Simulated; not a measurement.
**Debugging a calculation of TiO**

Intended: TiO, r2SCAN, plane waves and PAW. The input:

```yaml
crystal:
  lattice:
    - [2.8516080131, 0.0, 0.0]
    - [-1.4258040066, 2.469564981, 0.0]
    - [0.0, 0.0, 5.567503]
  atoms:
    - { symbol: Ti, position: [0.3333333333, 0.6666666667, 0.25] }
    - { symbol: Ti, position: [0.6666666667, 0.3333333333, 0.75] }
    - { symbol: O, position: [0.0, 0.0, 0.0] }
    - { symbol: O, position: [0.0, 0.0, 0.5] }
basis:
  ecutwfc: 500
kpoints:
  mp_grid: { grid: [18, 18, 8] }
hamiltonian:
  xc: r2scan
scf:
  occupations: { method: gaussian, width: 0.1 }
  max_iter: 12
  convergence: { dr2_threshold: "1e-19 eV" }
output:
  forces: true
  stress: true
  eigenvalues: true
```

Command:

```bash
dft run input.yaml --threads 1 --pin off --max-ram 2560MiB --backend cpu --events-out ev --progress --plain --runs-dir out
```

The program printed (HF is the Harris–Foulkes energy, dr2 the density residual in eV):

```text
Pseudopotential: Ti, paw, valence charge 12, recommended cutoff 500 eV (meta_gga)
Pseudopotential: O, paw, valence charge 6, recommended cutoff 500 eV (meta_gga)
Crystal: 4 atoms, lattice volume = 39.208 Å³
Basis set: ecut = 500 eV, 1005 PW (Γ), exchange–correlation on 96×96×180 points (64 copies of the dense FFT grid, shifted against one another)
Bands: 22, of which v1, the nominal top of the filled ones, is band 18 counted from 1 (17 counted from 0)
Symmetry: 24 space group operations
Space group: P63/mmc (ITA 194), of the structure as read, at distance tolerance 3.4e-5 Å
k-points: 185 of 2592
PAW frozen core: Ti, regenerated for the run's functional (the file was generated under x = pbe(κ = 0.804, μ = 0.2195), c = pbe(β = 0.0667))
PAW frozen core: O, regenerated for the run's functional (the file was generated under x = pbe(κ = 0.804, μ = 0.2195), c = pbe(β = 0.0667))
Initial density: superposition of atomic densities, corrected by the library's trained network
SCF iter   1: HF=-6151.233279 eV  Δρ=2.38e-2  dr2=1.66e-1  dr2_τ=1.96e-1
SCF iter   2: HF=-6151.480098 eV  Δρ=1.10e-2  dr2=2.08e-2  dr2_τ=3.20e-3
SCF iter   3: HF=-6151.487072 eV  Δρ=4.60e-3  dr2=2.95e-3  dr2_τ=3.99e-4
SCF iter   4: HF=-6151.489527 eV  Δρ=1.16e-3  dr2=4.03e-4  dr2_τ=3.72e-5
   ...
SCF iter  10: HF=-6151.489577 eV  Δρ=1.59e-7  dr2=7.70e-12  dr2_τ=6.43e-13
SCF iter  11: HF=-6151.489577 eV  Δρ=3.41e-8  dr2=2.99e-13  dr2_τ=2.75e-14
SCF iter  12: HF=-6151.489577 eV  Δρ=1.10e-8  dr2=4.34e-14  dr2_τ=1.99e-15
Error: did not converge after 12 iterations: dr2 = 4.34e-14 (threshold 1.00e-19), under the density mixer `msr1`, which `scf.mixing.algorithm: auto` chose by the deck's other keys (type `scf.mixing.algorithm: msr1` to keep it); raise `scf.max_iter`, which need not help a stalled SCF …
```

**Question.** What is the cause?
A. Starting moments far too small
B. A charge on a gapped cell under fixed occupations
C. An SCF threshold too tight for the iterations allowed
D. An atom listed twice
E. A cutoff meant in rydberg typed as eV

**Answer.** C. The residual can't fall so far within the iterations allowed. The cure is the default threshold.

Fix:

```diff
 scf:
-  max_iter: 12
-  convergence: { dr2_threshold: "1e-19 eV" }
```

Result of the mended run: a pressure of -5.33 GPa, no gap.

The mended run took 22 s on 1 thread of Arm Neoverse V2, on a shared host, peak memory 0.53 GiB.

This form isn't the usual stable structure of the compound.